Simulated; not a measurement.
A run of the program is set up as follows.

input.yaml

```yaml
crystal:
  lattice:
    - [0.0, 2.6555, 2.6555]
    - [2.6555, 0.0, 2.6555]
    - [2.6555, 2.6555, 0.0]
  atoms:
    - { symbol: Ac, position: [0.0, 0.0, 0.0] }
hamiltonian:
  xc: lda
  pseudopotentials: { kind: paw }
kpoints:
  mp_grid: { grid: [9, 9, 9] }
scf:
  occupations: { method: fermi_dirac, width: 0.05 }
output:
  forces: true
  stress: true
  eigenvalues: true
relax:
  f_tol: 0.01
  max_steps: 40
  cell: { stress_tol: 0.05 }
```

Potentials or basis: built-in PAW earlier set.

The run is started by

```sh
$ dft run input.yaml --threads 2 --pin off --max-ram 5632MiB --backend cpu --events-out ev --progress --plain --runs-dir out
```

Q: Predict the relaxed cell.

A: a = 3.867 Å, b = 3.867 Å, c = 3.867 Å, α = 60.00°, β = 60.00°, γ = 60.00°.

Q: What does it give for the space group after relaxing (to 0.05 Å)?

A: Fm-3m (No. 225).

Q: Estimate the relaxed volume.

A: 40.88 Å³/atom.

Final structure:
```yaml
crystal:
  lattice:
    - [0.00000, 2.73418, 2.73418]
    - [2.73418, 0.00000, 2.73418]
    - [2.73418, 2.73418, 0.00000]
  atoms:
    - { symbol: Ac, position: [0.00000, 0.00000, 0.00000] }
```

Caveat: spin-orbit coupling is left out, which moves the levels of the heavy elements; the PAW data sets come from PBE, with cores solved anew for the run's functional, which leaves a small shift of forces and pressure.

The LDA cell relaxation behind this took 10 s of wall time on 2 threads of Arm Neoverse V1, with a peak memory of 0.38 GiB. The host was shared, and the program was a development build.
